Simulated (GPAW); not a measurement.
Runs of GPAW 26.7.0 on MnSe. Symmetry: F-43m, No. 216, cubic system. The conventional cell has a = 5.820 Å, b = 5.820 Å, c = 5.820 Å, α = 90.00°, β = 90.00°, γ = 90.00°. Se (site symmetry -43m) is surrounded by 4 Mn at 2.52 Å. Around Mn (site symmetry -43m) lie 4 Se at 2.52 Å. 

```csv
task,level,potentials or basis,U,k mesh,cutoff (eV),maxiter,data set,band path,band points,eigensolver,other keys,mesh quality,gap on the mesh (eV),pressure (GPa),moment (μB),V0 of scaled cells (Å³/atom),B0 (GPa)
band structure,PBE+U,"GPAW PAW data sets (gpaw-data 1.2.1), pw",Mn d U = 4.5 eV,6 × 6 × 6,600,150,-,"GXWKGLUWLK,UX",80,-,-,not flagged,(b),(a),5.00,-,-
single point,HF,"GPAW PAW data sets (gpaw-data 1.2.1), pw",-,3 × 3 × 3,450,60,-,-,-,-,-,coarse,8.38,-,5.00,-,-
equation of state,BLYP+D3(BJ),"PAW data sets generated in the run's folder for this functional, pw",-,6 × 6 × 6,600,150,-,-,-,davidson,-,not flagged,-,-,-,23.85,47
equation of state,PBEsol+D4,"PAW data sets generated in the run's folder for this functional, pw",-,6 × 6 × 6,600,150,-,-,-,-,-,not flagged,-,-,-,(d),47
equation of state,BLYP+D4,"PAW data sets generated in the run's folder for this functional, pw",-,6 × 6 × 6,600,150,-,-,-,davidson,-,not flagged,-,-,-,(c),42
equation of state,PBE+D4,"GPAW PAW data sets (gpaw-data 1.2.1), pw",-,6 × 6 × 6,600,150,-,-,-,-,-,not flagged,-,-,-,24.67,39
single point,PBE,"GPAW PAW data sets (gpaw-data 1.2.1), pw",-,6 × 6 × 6,1200,75,-,-,-,-,"several, not listed",not flagged,none,2.4,4.85,-,-
```

Alike in all rows: spin collinear, ferromagnetic start; cell as given; smearing fermi-dirac 0.05 eV.

Q: Fill in the values left out.

A: (a) 7.4; (b) 0.96; (c) 24.44; (d) 23.62.

Caveats: some runs use coarse meshes; a cell with one magnetic atom can't hold antiferromagnetic order, which such compounds often take (some runs); exact exchange converges slowly with the k mesh, and this mesh is small (some runs); the PAW data sets were made with another functional, which shifts forces and pressure a little (some runs); semilocal functionals often make such compounds metallic where correlation or magnetic order opens a gap, which also shifts bond lengths (some runs).

A k mesh can miss the band edges, and the runs leave out spin-orbit coupling on Se.

A gap of «none» marks a metal or a gap under the smearing width.

Wall-clock times with 2 atoms in the input: PBE single point, 42 s; PBE+D4 equation of state, 93 s; PBEsol+D4 equation of state, 99 s; PBE+U band structure, 1.8 min; BLYP+D3(BJ) equation of state, 2.8 min; BLYP+D4 equation of state, 2.8 min; HF single point, 34 min. They ran on one thread of Arm Neoverse V1 or Intel Xeon 6975P-C (Granite Rapids). Each time covers all that its run computed. The hosts were shared, so the times are rough.
